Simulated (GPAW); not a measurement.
# MgSe (F-43m) in GPAW: single point with PBE

Aim: the single point of MgSe with PBE.

Program: GPAW 26.7.0. These are calculated values, not measurements. Logs are shortened: lines on timing, memory, paths and dates and some standing lists are left out, and cuts for length are marked. The log counts tension as positive stress, the text compression.

### 1 Starting point

It takes space group F-43m (No. 216, cubic). Conventional cell: a = 5.938 Å, b = 5.938 Å, c = 5.938 Å, α = 90.00°, β = 90.00°, γ = 90.00°. Se (site symmetry -43m) is surrounded by 4 Mg at 2.57 Å. Mg (site symmetry -43m) is surrounded by 4 Se at 2.57 Å.

The cell comes from a database or a generator and needn't be the stable form of this composition.

### 2 Single point, PBE

run.py

```python
from ase import Atoms
from ase.dft.bandgap import bandgap
from ase.io import write
from ase.units import GPa
from gpaw import GPAW, PW

atoms = Atoms(['Se', 'Mg'],
              cell=[[0.0, 2.9689276942, 2.9689276942],
                    [2.9689276942, 0.0, 2.9689276942],
                    [2.9689276942, 2.9689276942, 0.0]],
              scaled_positions=[[0.75, 0.75, 0.75],
                                [0.0, 0.0, 0.0]],
              pbc=True)

calc = GPAW(mode=PW(600),
            xc='PBE',
            kpts={'size': (6, 6, 6), 'gamma': True},
            occupations={'name': 'fermi-dirac', 'width': 0.05},
            nbands=16,
            maxiter=120,
            txt='gpaw.txt')
atoms.calc = calc
energy = atoms.get_potential_energy()
forces = atoms.get_forces()
stress = atoms.get_stress()
calc.write('gs.gpw')
write('result.traj', atoms)
print(f'Energy: {energy:.6f} eV')
print('Forces (eV/A):')
print(forces.round(4))
print('Stress (GPa):', (stress / GPa).round(3))
print('Fermi level:', round(calc.get_fermi_level(), 4), 'eV')
print(f'Gap: {bandgap(calc)[0]:.4f} eV, direct: {bandgap(calc, direct=True)[0]:.4f} eV')
```

Potentials or basis: GPAW PAW data sets (gpaw-data 1.2.1), pw.

Run with:

```sh
$ OMP_NUM_THREADS=1 python run.py
```

gpaw.txt:

```text
__  _  _
 | _ |_)|_||  |
 |__||  | ||/\| - 26.7.0

Input parameters:
  mode=PW(ecut=600.0),
  kpts=MonkhorstPack(size=(6, 6, 6), gamma=True),
  maxiter=120,
  nbands=16,
  occupations=Occupations(name='fermi-dirac', width=0.05),
  xc=XC(name='PBE')

Diagonalizing LCAO Hamiltonian
Converting LCAO to pw mode

                     Se

       Mg

Atoms  # Å, Bohr magnetons
|   | symbol |        x |        y |        z |    initial magnetic moments |
|---|--------|----------|----------|----------|-----------------------------|
| 0 |     Se | 4.453392 | 4.453392 | 4.453392 | ( 0.0000,  0.0000,  0.0000) |
| 1 |     Mg | 0.000000 | 0.000000 | 0.000000 | ( 0.0000,  0.0000,  0.0000) |

Unit cell  # Å
| periodic |        x |        y |        z |  lengths |    angles |
|----------|----------|----------|----------|----------|-----------|
|      yes | 0.000000 | 2.968928 | 2.968928 | 4.198698 | 60.000000 |
|      yes | 2.968928 | 0.000000 | 2.968928 | 4.198698 | 60.000000 |
|      yes | 2.968928 | 2.968928 | 0.000000 | 4.198698 | 60.000000 |

Number of symmetries: 24
Symmetry operations  # r_c * U_cc + t_c -> r_c
|    | kind |            matrix            |
|----|------|------------------------------|
|  0 |  E   |  1, 0, 0,  0, 1, 0,  0, 0, 1 |
|  1 |  σ   |  1, 0, 0,  0, 0, 1,  0, 1, 0 |
|  2 |  σ   |  1, 0,-1,  0, 1,-1,  0, 0,-1 |
|  3 |  C3  |  1, 0,-1,  0, 0,-1,  0, 1,-1 |
|  4 |  C3  |  1,-1, 0,  0,-1, 1,  0,-1, 0 |
|  5 |  σ   |  1,-1, 0,  0,-1, 0,  0,-1, 1 |
|  6 |  σ   |  0, 1, 0,  1, 0, 0,  0, 0, 1 |
|  7 |  C3  |  0, 1, 0,  0, 0, 1,  1, 0, 0 |
|  8 |  C2  |  0, 1,-1,  1, 0,-1,  0, 0,-1 |
|  9 |  S4  |  0, 1,-1,  0, 0,-1,  1, 0,-1 |
| 10 |  C3  |  0, 0, 1,  1, 0, 0,  0, 1, 0 |
| 11 |  σ   |  0, 0, 1,  0, 1, 0,  1, 0, 0 |
| 12 |  S4  |  0, 0,-1,  1, 0,-1,  0, 1,-1 |
| 13 |  C3  |  0, 0,-1,  0, 1,-1,  1, 0,-1 |
| 14 |  S4  |  0,-1, 1,  1,-1, 0,  0,-1, 0 |
| 15 |  C2  |  0,-1, 1,  0,-1, 0,  1,-1, 0 |
| 16 |  C3  |  0,-1, 0,  1,-1, 0,  0,-1, 1 |
| 17 |  S4  |  0,-1, 0,  0,-1, 1,  1,-1, 0 |
| 18 |  S4  | -1, 1, 0, -1, 0, 1, -1, 0, 0 |
| 19 |  C3  | -1, 1, 0, -1, 0, 0, -1, 0, 1 |
| 20 |  C3  | -1, 0, 1, -1, 1, 0, -1, 0, 0 |
| 21 |  S4  | -1, 0, 1, -1, 0, 0, -1, 1, 0 |
| 22 |  σ   | -1, 0, 0, -1, 1, 0, -1, 0, 1 |
| 23 |  C2  | -1, 0, 0, -1, 0, 1, -1, 1, 0 |

BZ-sampling:
  Number of BZ points: 216
  Number of IBZ points: 16

  Monkhorst-Pack size: [6, 6, 6]
  Monkhorst-Pack shift: [0.08333333333333333, 0.08333333333333333, 0.08333333333333333]

K-points  # in reciprocal-cell coordinates
|     |                                coordinates |     weight |
|-----|--------------------------------------------|------------|
|   0 | (  0.00000000,   0.00000000,   0.00000000) | 0.00462963 |
|   1 | (  0.16666667,   0.16666667,   0.00000000) | 0.02777778 |
|   2 | (  0.16666667,   0.16666667,   0.16666667) | 0.03703704 |
|   3 | (  0.33333333,   0.16666667,   0.16666667) | 0.05555556 |
|   4 | (  0.33333333,   0.33333333,  -0.33333333) | 0.05555556 |
|   5 | (  0.33333333,   0.33333333,   0.00000000) | 0.02777778 |
|   6 | (  0.33333333,   0.33333333,   0.16666667) | 0.11111111 |
|   7 | (  0.33333333,   0.33333333,   0.33333333) | 0.03703704 |
|   8 | (  0.50000000,   0.33333333,  -0.33333333) | 0.11111111 |
|   9 | (  0.50000000,   0.33333333,  -0.16666667) | 0.05555556 |
| ... |                                            |            |
|  15 | (  0.50000000,   0.50000000,   0.50000000) | 0.01851852 |

Plane wave coefficients: 1807
Cutoff: 600.0 eV

Spin-components: 1 (collinear spins)
Bands:           16
Projectors:      10
Spin-degeneracy: 2
Datatype:        complex128

Parallelization:
  kpt:    1
  domain: 1
  band:   1

Density:
  Valence electrons: 16.0
  Components: 1
  Grid points: [24 24 24]
  Charge: 0.0  # |e|

Potential:
  Grid points: [24 24 24]

species:
  Se:
    name:    Selenium
    Z:       34.0
    valence: 6
    core:    28
    charge:  0.0  # [|e|]
    compensation charges:
      type: gauss
      rc: 0.27  # [Å]
      lmax: 2
    cutoffs:
      filter: 1.77  # [Å]
      core: 2.67  # [Å]
    projectors
    | kind |    occ | energy [eV] | rcut [Å] |
    |------|--------|-------------|----------|
    |   4s |  2.000 |     -17.277 |    0.847 |
    |   4p |  4.000 |      -6.512 |    1.005 |
    |    s |        |       9.935 |    0.847 |
    |    p |        |      20.699 |    1.005 |
    |    d |        |       0.000 |    0.847 |

    Using partial waves for Se as LCAO basis

  Mg:
    name:    Magnesium
    Z:       12.0
    valence: 10
    core:    2
    charge:  0.0  # [|e|]
    compensation charges:
      type: gauss
      rc: 0.33  # [Å]
      lmax: 2
    cutoffs:
      filter: 1.86  # [Å]
      core: 0.54  # [Å]
    projectors
    | kind |    occ | energy [eV] | rcut [Å] |
    |------|--------|-------------|----------|
    |   2s |  2.000 |     -79.840 |    1.090 |
    |   3s |  2.000 |      -4.705 |    1.090 |
    |   2p |  6.000 |     -46.613 |    1.085 |
    |   3p |  0.000 |      -1.330 |    1.085 |
    |    d |        |       0.000 |    1.037 |

    Using partial waves for Mg as LCAO basis

Reference energy: -71553.177019  # eV

eigensolver:
  PPCG
  Converge bands: occupied
  niter=2

density mixing:
  MSR1-Mixer
  Pratt-step length: 0.05
  Maximum mixing coefficient: 0.75
  Old densities: 10
  SVD Regularization: 0.005
  Good broyden scale: 1.0
  Trust region scale: 1.0
  Backstep threshold: 4.0
  History deletion threshold: 6.0
  Fourier metric: weight=20.0, sigma=0.015

occupation numbers:
  Fermi-Dirac:
    width: 0.0500  # eV

poisson solver:
  ecut: 4800.0  # eV

xc functional:
  name: PBE with 2 nearest neighbor stencil

convergence criteria:
- Maximum [total energy] change in last 3 cyles: 0.0005 eV / valence electron
- Maximum integral of absolute [dens]ity change: 0.0001 electrons / valence electron
- Maximum integral of absolute [eigenst]ate change: 4e-08 eV^2 / valence electron
maximum number of iterations: 120

SCF iterations
|iter     | |      energy | eigst |  dens |
|---------|-|-------------|-------|-------|
|iter:   1| |   -7.869944 | -0.02 |       |
|iter:   2| |   -7.816045 | -1.86 | -1.11 |
|iter:   3| |   -7.609187 | -1.61 | -1.15 |
|iter:   4| |   -7.616013 | -3.32 | -1.77 |
|iter:   5| |   -7.617553 | -3.72 | -2.20 |
|iter:   6| |   -7.617574c| -5.51 | -3.28 |
|iter:   7| |   -7.617578c| -6.49 | -3.69 |
|iter:   8| |   -7.617578c| -7.85c| -4.90c|

Converged in 8 steps
Energy contributions relative to reference atoms: (reference = -71553.177019)

Energy contributions:
  Kinetic:          10.344589
  Coulomb:          -9.221788
  Zero:             -0.045953
  External:          0.000000
  Xc:               -8.694426
  Entropy:          -0.000000
  Spinorbit:         0.000000
  ----------------------------
  Free energy:      -7.617578
  Extrapolated:     -7.617578

dipole moment: (-5.343618, -5.343618, -5.343618)  # |e|*Ang

Fermi level: 3.028
Eigenvalues  # (at kpt = [0.000, 0.000, 0.000])
| band index |      eig [eV] | occ [0-2] |
|------------|---------------|-----------|
|          0 |       -72.443 |     2.000 |
|          1 |       -39.221 |     2.000 |
|          2 |       -39.221 |     2.000 |
|          3 |       -39.221 |     2.000 |
|          4 |        -9.568 |     2.000 |
|          5 |         2.037 |     2.000 |
[... 8 lines left out ...]
|         14 |        13.791 |     0.000 |
|         15 |        14.613 |     0.000 |

Gap: 2.676 eV
Transition (v -> c):
  (s=0, k=0, n=7, [0.00, 0.00, 0.00]) -> (s=0, k=0, n=8, [0.00, 0.00, 0.00])
No difference between direct/indirect transitions

Forces  # eV/Ang
|        x |        y |       z |
|----------|----------|---------|
|  0.00000 | -0.00000 | 0.00000 |  # Se   0
| -0.00000 | -0.00000 | 0.00000 |  # Mg   1

Stress tensor  # eV/Ang^3
|         x |         y |         z |
|-----------|-----------|-----------|
| -0.008424 |  0.000000 |  0.000000 |
|  0.000000 | -0.008424 |  0.000000 |
|  0.000000 |  0.000000 | -0.008424 |

# Writing to gs.gpw (mode='')
```

Wall time 29 s (1 thread of Intel Xeon at 2.50GHz (Skylake/Cascade Lake), shared host); peak memory 0.14 GiB.

What came out:

```
Free energy            : -7.6176 eV
Pressure               : 1.3 GPa
Band gap on the k mesh : 2.68 eV, direct
```

Caveat: the cutoff is short for stress and forces, so pressures can be off by a GPa or more.
